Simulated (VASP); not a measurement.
# AlHO2 (Pnma) in VASP: settings compared

Aim: see how the results for AlHO2 move with the level of theory and the settings. Levels: PBE, r2SCAN. Tasks: electric field gradients.

Everything below comes from runs of VASP 6.6.1. Logs are shortened: lines on timing, memory, paths and dates and some standing lists are left out, and cuts for length are marked.

## (1) The structure

Symmetry: Pnma, No. 62, orthorhombic system. Conventional cell: a = 9.340 Å, b = 2.820 Å, c = 4.335 Å, α = 90.00°, β = 90.00°, γ = 90.00°. Al (site symmetry m) is surrounded by 6 O at 1.84 to 1.96 Å. H (site symmetry m) is surrounded by 1 O at 0.93 Å. O (site symmetry m) has 1 H at 1.65 Å and 3 Al at 1.84 Å as nearest neighbours. O (site symmetry m) has 1 H at 0.93 Å as nearest neighbours.

## (2) Electric field gradients, PBE

INCAR reads:

```
SYSTEM = AlHO2
PREC = Accurate
ENCUT = 520
EDIFF = 1E-8
ISMEAR = -1
SIGMA = 0.02
LREAL = Auto
LASPH = .True.
NELM = 100
ALGO = Fast
ISIF = 2
LWAVE = .False.
LCHARG = .False.
GGA = PE
LEFG = .True.
NBANDS = 46
```

KPOINTS reads:

```
regular mesh
0
Gamma
  3 8 5
  0 0 0
```

POSCAR reads:

```
AlHO2
1.0
    9.3400000000      0.0000000000      0.0000000000
    0.0000000000      2.8200000000      0.0000000000
    0.0000000000      0.0000000000      4.3350000000
Al H O
4 4 8
Direct
    0.8563000000      0.2500000000      0.0451000000
    0.1437000000      0.7500000000      0.9549000000
    0.6437000000      0.7500000000      0.5451000000
    0.3563000000      0.2500000000      0.4549000000
    0.1000000000      0.2500000000      0.3900000000
    0.9000000000      0.7500000000      0.6100000000
    0.4000000000      0.7500000000      0.8900000000
    0.6000000000      0.2500000000      0.1100000000
    0.1980000000      0.2500000000      0.7080000000
    0.8020000000      0.7500000000      0.2920000000
    0.3020000000      0.7500000000      0.2080000000
    0.6980000000      0.2500000000      0.7920000000
    0.0530000000      0.2500000000      0.2010000000
    0.9470000000      0.7500000000      0.7990000000
    0.4470000000      0.7500000000      0.7010000000
    0.5530000000      0.2500000000      0.2990000000
```

Potentials or basis: VASP PAW PBE potentials, release 64 (Al, H, O).

The run is started by

```sh
$ cat potpaw_PBE.64/Al/POTCAR potpaw_PBE.64/H/POTCAR potpaw_PBE.64/O/POTCAR > POTCAR
$ mpirun -np 1 vasp_std > vasp.out
```

OUTCAR:

```text
SYSTEM = AlHO2
   PREC = Accurate
   ENCUT = 520
   EDIFF = 1E-8
   ISMEAR = -1
   LREAL = Auto
   LASPH = .True.
   NELM = 100
   ISIF = 2
   GGA = PE

 ion  position               nearest neighbor table
   1  0.856  0.250  0.045-  12 1.84  10 1.84  10 1.84  13 1.96  14 1.96  14 1.96   2 3.06   2 3.06
                             3 3.26   3 3.26   3 3.26   3 3.26
   2  0.144  0.750  0.955-  11 1.84   9 1.84   9 1.84  14 1.96  13 1.96  13 1.96   1 3.06   1 3.06
                             4 3.26   4 3.26   4 3.26   4 3.26
   3  0.644  0.750  0.545-  10 1.84  12 1.84  12 1.84  15 1.96  16 1.96  16 1.96   4 3.06   4 3.06
                             1 3.26   1 3.26   1 3.26   1 3.26
   4  0.356  0.250  0.455-   9 1.84  11 1.84  11 1.84  16 1.96  15 1.96  15 1.96   3 3.06   3 3.06
                             2 3.26   2 3.26   2 3.26   2 3.26
   5  0.100  0.250  0.390-  13 0.93
   6  0.900  0.750  0.610-  14 0.93
   7  0.400  0.750  0.890-  15 0.93
   8  0.600  0.250  0.110-  16 0.93
   9  0.198  0.250  0.708-   4 1.84   2 1.84   2 1.84
  10  0.802  0.750  0.292-   3 1.84   1 1.84   1 1.84
  11  0.302  0.750  0.208-   2 1.84   4 1.84   4 1.84
  12  0.698  0.250  0.792-   1 1.84   3 1.84   3 1.84
  13  0.053  0.250  0.201-   5 0.93   1 1.96   2 1.96   2 1.96
  14  0.947  0.750  0.799-   6 0.93   2 1.96   1 1.96   1 1.96
  15  0.447  0.750  0.701-   7 0.93   3 1.96   4 1.96   4 1.96
  16  0.553  0.250  0.299-   8 0.93   4 1.96   3 1.96   3 1.96

  LATTYP: Found a simple orthorhombic cell.
 ALAT       =     2.8200000000
 B/A-ratio  =     1.5372340426
 C/A-ratio  =     3.3120567376

  Lattice vectors:

 A1 = (   0.0000000000,   2.8200000000,   0.0000000000)
 A2 = (   0.0000000000,   0.0000000000,   4.3350000000)
 A3 = (   9.3400000000,   0.0000000000,   0.0000000000)

Analysis of symmetry for initial positions (statically):
=====================================================================
 Subroutine PRICEL returns:
 Original cell was already a primitive cell.

 Routine SETGRP: Setting up the symmetry group for a
 simple orthorhombic supercell.

 Subroutine GETGRP returns: Found  8 space group operations
 (whereof  2 operations were pure point group operations)
 out of a pool of  8 trial point group operations.

The static configuration has the point symmetry S_2 .
 The point group associated with its full space group is D_2h.

Analysis of symmetry for dynamics (positions and initial velocities):
=====================================================================
 Subroutine PRICEL returns:
 Original cell was already a primitive cell.

 Routine SETGRP: Setting up the symmetry group for a
 simple orthorhombic supercell.

 Subroutine GETGRP returns: Found  8 space group operations
 (whereof  2 operations were pure point group operations)
 out of a pool of  8 trial point group operations.

The dynamic configuration has the point symmetry S_2 .
 The point group associated with its full space group is D_2h.

 Subroutine INISYM returns: Found  8 space group operations
 (whereof  2 operations are pure point group operations),
 and found     1 'primitive' translations

----------------------------------------------------------------------------------------

                                     Primitive cell

  volume of cell :     114.1787

  direct lattice vectors                    reciprocal lattice vectors
     9.340000000  0.000000000  0.000000000     0.107066381  0.000000000  0.000000000
     0.000000000  2.820000000  0.000000000     0.000000000  0.354609929  0.000000000
     0.000000000  0.000000000  4.335000000     0.000000000  0.000000000  0.230680507

  length of vectors
     9.340000000  2.820000000  4.335000000     0.107066381  0.354609929  0.230680507

  position of ions in fractional coordinates (direct lattice)
     0.856300000  0.250000000  0.045100000
     0.143700000  0.750000000  0.954900000
     0.643700000  0.750000000  0.545100000
     0.356300000  0.250000000  0.454900000
[... 111 lines left out ...]
   POTIM  = 0.5000    time-step for ionic-motion
   TEBEG  =    0.0;   TEEND  =   0.0 temperature during run
   PSTRESS=    0.0 pullay stress
   NELECT =      64.0000    total number of electrons
   NUPDOWN=      -1.0000    fix difference up-down
   EMIN   =  10.00;   EMAX   =-10.00  energy-range for DOS
   EFERMI =   0.00;   METHOD = LEGACY
   ISMEAR =    -1;   SIGMA  =   0.02  broadening in eV -4-tet -1-fermi 0-gaus
   EFERMI_NEDOS =   21; number of points for ismear=-14 and -15
   IALGO  =     68    algorithm
   IMIX   =      4    mixing-type and parameters
     AMIX     =   0.40;   BMIX     =  1.00
     AMIX_MAG =   1.60;   BMIX_MAG =  1.00
  volume/ion in A,a.u.               =       7.14        48.16
  Fermi-wavevector in a.u.,A,eV,Ry     =   1.349812  2.550774 24.789694  1.821991
  Thomas-Fermi vector in A             =   2.477368
   LORBIT       =      0    0 simple, 1 ext, 2 COOP (PROOUT), +10 PAW based schemes
   GGA     = PE    functional components
   LHFCALC =     F    Hartree Fock is set to
   AEXX    =    0.0000 exact exchange contribution
   IVDW    =     0    specifies the selected vdW correction
   LEPSILON=     F    determine dielectric tensor
   LRPA    =     F    only Hartree local field effects (RPA)
 non-spin polarized calculation
 RMM-DIIS sequential band-by-band and
  energy-cutoff  :      520.00
  volume of cell :      114.18
 maximum number of plane-waves:      3094
 NGX is ok and might be reduce to    70
   NGX = 35   NGY = 11   NGZ = 17

 number of electron      64.0000017 magnetization

 Free energy of the ion-electron system (eV)
  ---------------------------------------------------
  ext. energy  EPLUGINS =         0.00000000
  ---------------------------------------------------
  free energy    TOTEN  =      -103.86550319 eV

  energy without entropy =     -103.86550319  energy(sigma->0) =     -103.86550319

 E-fermi :   5.3523     XC(G=0): -11.2825

 val. band max:        4.9401031945   @ k =   0.0000   0.0000   0.0000
 cond. band min:      11.1669143392   @ k =   0.0000   0.0000   0.0000
 fundamental gap:      6.2268111447
 Fermi energy:         5.3523367663

 k-point     1 :       0.0000    0.0000    0.0000
  band No.  band energies     occupation
      1     -15.5377      2.00000
      2     -15.1600      2.00000
      3     -14.3472      2.00000
      4     -13.9102      2.00000
      5     -12.4446      2.00000
      6     -12.2406      2.00000
[... 1117 lines left out ...]
     43      18.0270      0.00000
     44      18.4133      0.00000

 [... further k-points ...]

 [bands above 44 left out]

------------------------ aborting loop because EDIFF is reached ----------------------------------------

  FORCE on cell =-STRESS in cart. coord.  units (eV):
  Direction    XX          YY          ZZ          XY          YZ          ZX
  --------------------------------------------------------------------------------------
  -------------------------------------------------------------------------------------
  Total       11.3914995      7.5983354     19.9446370      0.0000000      0.0000000      0.0000000
  in kB      159.8477002    106.6212961    279.8669614      0.0000000      0.0000000      0.0000000
  external PRESSURE =     182.1119859 kB  Pullay stress =       0.0000000 kB

 VOLUME and BASIS-vectors are now :
 -----------------------------------------------------------------------------
  energy-cutoff  :      520.00
  volume of cell :      114.18
      direct lattice vectors                 reciprocal lattice vectors
     9.340000000  0.000000000  0.000000000     0.107066381  0.000000000  0.000000000
     0.000000000  2.820000000  0.000000000     0.000000000  0.354609929  0.000000000
     0.000000000  0.000000000  4.335000000     0.000000000  0.000000000  0.230680507

 POSITION                                       TOTAL-FORCE (eV/Angst)
 -----------------------------------------------------------------------------------
      7.99784      0.70500      0.19551         0.194704     -0.000000      0.347833
      1.34216      2.11500      4.13949        -0.194704      0.000000     -0.347833
      6.01216      2.11500      2.36301        -0.194704     -0.000000      0.347833
      3.32784      0.70500      1.97199         0.194704     -0.000000     -0.347833
      0.93400      0.70500      1.69065         1.010161      0.000000      3.647305
      8.40600      2.11500      2.64435        -1.010161      0.000000     -3.647305
[... 8 lines left out ...]
      4.17498      2.11500      3.03884         1.176372      0.000000     -3.350293
      5.16502      0.70500      1.29616        -1.176372      0.000000      3.350293
 -----------------------------------------------------------------------------------
    total drift:                                0.000000      0.000000      0.000000

  FREE ENERGIE OF THE ION-ELECTRON SYSTEM (eV)
  ---------------------------------------------------
  free  energy   TOTEN  =      -103.8655031860 eV

  energy  without entropy=     -103.8655031860  energy(sigma->0) =     -103.86550319

 Electric field gradients (V/A^2)
---------------------------------------------------------------------
 ion       V_xx      V_yy      V_zz      V_xy      V_xz      V_yz
---------------------------------------------------------------------
   1       8.152    -8.194     0.042    -0.000    -2.245    -0.000
   2       8.152    -8.194     0.042    -0.000    -2.245     0.000
   3       8.152    -8.194     0.042    -0.000     2.245    -0.000
   4       8.152    -8.194     0.042     0.000     2.245     0.000
   5      -8.555   -24.889    33.444    -0.000    29.636     0.000
   6      -8.555   -24.889    33.444    -0.000    29.636    -0.000
[... 8 lines left out ...]
  15      -9.405   -38.593    47.998    -0.000   -45.271     0.000
  16      -9.405   -38.593    47.998    -0.000   -45.271    -0.000
---------------------------------------------------------------------

 Electric field gradients after diagonalization (V/A^2)
 (convention: |V_zz| > |V_xx| > |V_yy|)
----------------------------------------------------------------------
 ion       V_xx      V_yy      V_zz     asymmetry (V_yy - V_xx)/ V_zz
----------------------------------------------------------------------
   1      -8.194    -0.538     8.732       0.877
   2      -8.194    -0.538     8.732       0.877
   3      -8.194    -0.538     8.732       0.877
   4      -8.194    -0.538     8.732       0.877
   5     -24.889   -23.878    48.767       0.021
   6     -24.889   -23.878    48.767       0.021
[... 8 lines left out ...]
  15     -38.593   -34.306    72.899       0.059
  16     -38.593   -34.306    72.899       0.059
----------------------------------------------------------------------

           NMR quadrupolar parameters

 Cq : quadrupolar parameter    Cq=e*Q*V_zz/h
 eta: asymmetry parameters     (V_yy - V_xx)/ V_zz
 Q  : nuclear electric quadrupole moment in mb (millibarn)
----------------------------------------------------------------------
 ion       Cq(MHz)       eta       Q (mb)
----------------------------------------------------------------------
   1       0.021       0.877       1.000
   2       0.021       0.877       1.000
   3       0.021       0.877       1.000
   4       0.021       0.877       1.000
   5       0.118       0.021       1.000
   6       0.118       0.021       1.000
[... 8 lines left out ...]
  15       0.176       0.059       1.000
  16       0.176       0.059       1.000
----------------------------------------------------------------------
```

Wall time 3.1 min (1 thread of Intel Xeon Platinum 8488C (Sapphire Rapids), shared host); peak memory 0.27 GiB.

Results:

```yaml
Free_energy: -103.8655 eV
Pressure: 18.2 GPa
Largest_force: 3.785 eV/Å
Band_gap_on_the_k_mesh: 6.23 eV, direct
```

Forces on the atoms (eV/Å):
```
Al   0.195  0.000  0.348
Al  -0.195  0.000 -0.348
Al  -0.195  0.000  0.348
Al   0.195  0.000 -0.348
H    1.010  0.000  3.647
H   -1.010  0.000 -3.647
H   -1.010  0.000  3.647
H    1.010  0.000 -3.647
O    0.251  0.000 -0.064
O   -0.251  0.000  0.064
O   -0.251  0.000 -0.064
O    0.251  0.000  0.064
O   -1.176  0.000 -3.350
O    1.176  0.000  3.350
O    1.176  0.000 -3.350
O   -1.176  0.000  3.350
```

Stress tensor (GPa, compression positive):
```
15.98  0.00  0.00
 0.00 10.66  0.00
 0.00  0.00 27.99
```

Levels at points of the mesh, in eV from the valence-band top:
```tsv
k point	band 30	band 31	band 32	band 33	band 34	band 35
(0.00, 0.00, 0.00)	-0.45	-0.26	0.00	6.23	8.63	9.05
(0.00, 0.50, 0.00)	-1.29	-0.60	-0.60	9.83	9.83	10.54
```

Electric field gradients, principal values (V/Å²):
```tsv
atom	Vxx	Vyy	Vzz
1 Al	-0.538	-8.194	8.732
2 Al	-0.538	-8.194	8.732
3 Al	-0.538	-8.194	8.732
4 Al	-0.538	-8.194	8.732
5 H	-23.878	-24.889	48.767
6 H	-23.878	-24.889	48.767
7 H	-23.878	-24.889	48.767
8 H	-23.878	-24.889	48.767
9 O	10.121	22.778	-32.899
10 O	10.121	22.778	-32.899
11 O	10.121	22.778	-32.899
12 O	10.121	22.778	-32.899
13 O	-34.306	-38.593	72.899
14 O	-34.306	-38.593	72.899
15 O	-34.306	-38.593	72.899
16 O	-34.306	-38.593	72.899
```

Caveat: so large a pressure means that the cell lies far from this level's equilibrium, or that cutoff or potentials fall short; an odd mesh through Γ misses points on the zone boundary, where band edges often lie; forces of over 1 eV/Å show positions far from the minimum, so gaps and moduli don't describe the material at rest. PBE gaps usually lie below the measured ones, often by a third to a half.

(Continued in part 2 of 2.)
